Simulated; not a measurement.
## MgO (Fm-3m): G0W0 against its settings

A 2-atom cell of MgO (Fm-3m) from a materials database, relaxed with r2SCAN; one-shot G0W0 without spin-orbit coupling. The values are computed, spin-unpolarised, and not measurements.

```cif
data_structure
_symmetry_space_group_name_H-M 'Fm-3m'
_symmetry_Int_Tables_number 225
_cell_length_a 4.2043
_cell_length_b 4.2043
_cell_length_c 4.2043
_cell_angle_alpha 90.000
_cell_angle_beta 90.000
_cell_angle_gamma 90.000
_cell_volume 74.32
loop_
_atom_site_label
_atom_site_type_symbol
_atom_site_symmetry_multiplicity
_atom_site_Wyckoff_symbol
_atom_site_fract_x
_atom_site_fract_y
_atom_site_fract_z
_atom_site_occupancy
Mg1 Mg 4 a 0.00000 0.00000 0.00000 1
O1 O 4 b 0.50000 0.00000 0.00000 1
```

Gaps are read over the mesh points alone. G0W0 values are finite-basis, finite-mesh values.

| start | potentials | frequency model | mesh | empty bands | screening cutoff (eV) | Kohn-Sham gap (eV) | G0W0 gap (eV) |
| --- | --- | --- | --- | --- | --- | --- | --- |
| PBE | PAW | contour deformation | 8×8×8 | 55 | 120 | 4.80 | 7.12 |
| PBE | PAW | contour deformation | 8×8×8 | 137 | 220 | 4.80 | 7.34 |
| PBE | PAW | contour deformation | 8×8×8 | 252 | 300 | 4.80 | 7.39 |
| HSE06 | PAW | contour deformation | 8×8×8 | 137 | 220 | 6.54 | 8.19 |
| r2SCAN | PAW | contour deformation | 8×8×8 | 137 | 220 | 5.68 | 7.84 |
| PBE0 | PAW | contour deformation | 8×8×8 | 137 | 220 | 7.28 | 8.40 |
| PBE | PAW | Godby-Needs pole | 8×8×8 | 137 | 220 | 4.80 | 7.31 |
| PBE | PAW | contour deformation | 10×10×10 | 30 | 80 | 4.80 | 6.95 |
| PBE | norm-conserving | contour deformation | 8×8×8 | 137 | 220 | 4.80 | 7.36 |

Over the mesh points the PBE gap of 4.80 eV becomes a quasiparticle gap of 7.39 eV (direct at Γ), a change of +2.59 eV. Renormalisation factors Z lie between 0.78 and 0.86.

Raising bands and cutoff together moves the gap by +0.22 eV (120 to 220 eV), then +0.05 eV (220 to 300 eV); the last step is still large, so the basis limit isn't reached. Starting from HSE06 (6.54 eV against PBE's 4.80 eV) gives 8.19 eV, +0.85 eV from G0W0@PBE at the same screening cutoff. Starting from r2SCAN (5.68 eV against PBE's 4.80 eV) gives 7.84 eV, +0.50 eV from G0W0@PBE at the same screening cutoff. Starting from PBE0 (7.28 eV against PBE's 4.80 eV) gives 8.40 eV, +1.06 eV from G0W0@PBE at the same screening cutoff. The Godby-Needs plasmon pole differs from contour deformation by -0.03 eV. Norm-conserving potentials (wave cutoff 1240 eV against 420 eV) shift the quasiparticle gap by +0.02 eV and the PBE gap by 0.00 eV. r2SCAN runs take a wave cutoff of 500 eV.

Timing: 9 timed runs behind this (inputs of 2 atoms) took 9.4 to 33 s of wall time each (median 19 s), on one NVIDIA H100 GPU, with 4 threads of AMD EPYC 7R13 (Zen 3). The hosts were shared, and the program was a development build.
